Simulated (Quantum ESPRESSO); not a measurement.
# TaP: equation of state with PBEsol

Crystal: TaP.

```
Ta P
1.0
     3.32030    0.00000    0.00000
    -1.66015    2.87547    0.00000
     0.00000    0.00000    3.31201
Ta P
1 1
Direct
  0.66667 0.33333 0.00000
  0.00000 0.00000 0.50000
```

Measurements of this composition are mostly on another form, of space group No. 109.

| Quantity | Value |
| --- | --- |
| Program | Quantum ESPRESSO 7.5 |
| Task | equation of state |
| Functional | PBEsol |
| Potentials or basis | GBRV 1.5 PBEsol |
| Cutoff | 762 eV |
| Density cutoff | 6095 eV |
| k mesh | 9 × 9 × 8 |
| Occupations | fermi-dirac, width 0.05 eV |
| Spin | no spin polarisation |

```yaml
Equilibrium_volume: 15.50 Å³/atom
Bulk_modulus_at_fixed_shape_and_positions: 221 GPa
Pressure_derivative_of_the_bulk_modulus: 4.3
```

Energy against volume, from the lowest point:
| volume (Å³/atom) | energy (meV/atom) |
| --- | --- |
| 14.862 | 19.81 |
| 15.178 | 4.93 |
| 15.494 | 0.00 |
| 15.811 | 4.01 |
| 16.127 | 16.05 |
| 16.443 | 35.31 |
| 16.759 | 61.03 |

All runs of the series together: 2.7 min on 2 threads of AMD EPYC 7R43 64-Core Processor (Zen 3), with other jobs on the host.

Caveat: the cell was scaled at fixed shape and fractional positions, which overstates the stiffness of a crystal with free parameters, most of all of layers and chains. Spin-orbit coupling is left out, which matters for the levels of Ta.
